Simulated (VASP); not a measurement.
Crystal: TiB.

```
Ti B
1.0
     0.00000    2.47982    2.47982
     2.47982    0.00000    2.47982
     2.47982    2.47982    0.00000
Ti B
1 1
Direct
  0.75000 0.75000 0.75000
  0.00000 0.00000 0.00000
```

```yaml
Program: VASP 6.6.1
Task: relaxation of cell and atoms
Functional: PBE
Dispersion: D3(BJ)
Potentials_or_basis: VASP PAW PBE potentials, release 64 (Ti_sv, B)
Cutoff: 600 eV
k_mesh: 14 × 14 × 14
Occupations: gaussian, width 0.1 eV
Spin: no spin polarisation
```

At the start: pressure -3.6 GPa; volume 15.25 Å³/atom.

Question: How do energy, volume and symmetry change on relaxing?

Answer: Over 3 steps the energy falls by 5.7 meV/atom and the volume is 14.74 Å³/atom (-3.4 %); space group F-43m (No. 216, to 0.05 Å).

The path:
```tsv
step	energy change (eV)	largest force (eV/Å)	pressure (GPa)	volume (Å³)
1	0.0000	0.0000	-3.56	30.50
2	-0.0093	0.0000	1.64	29.03
3	-0.0115	0.0000	-0.02	29.47
```

Final structure:
```
Ti B
1.0
     0.00000    2.45166    2.45166
     2.45166    0.00000    2.45166
     2.45166    2.45166    0.00000
Ti B
1 1
Direct
  0.75000 0.75000 0.75000
  0.00000 0.00000 0.00000
```

Caveat: pairwise dispersion overbinds metals, which lowers pressure and volume.

Time and hardware: the PBE+D3(BJ) cell relaxation behind this (2 atoms in its input) took 41 s (wall time) on one MPI rank of Intel Xeon 6975P-C (Granite Rapids). Command: `mpirun -np 1 vasp_std > vasp.out`. The host was shared with other jobs.
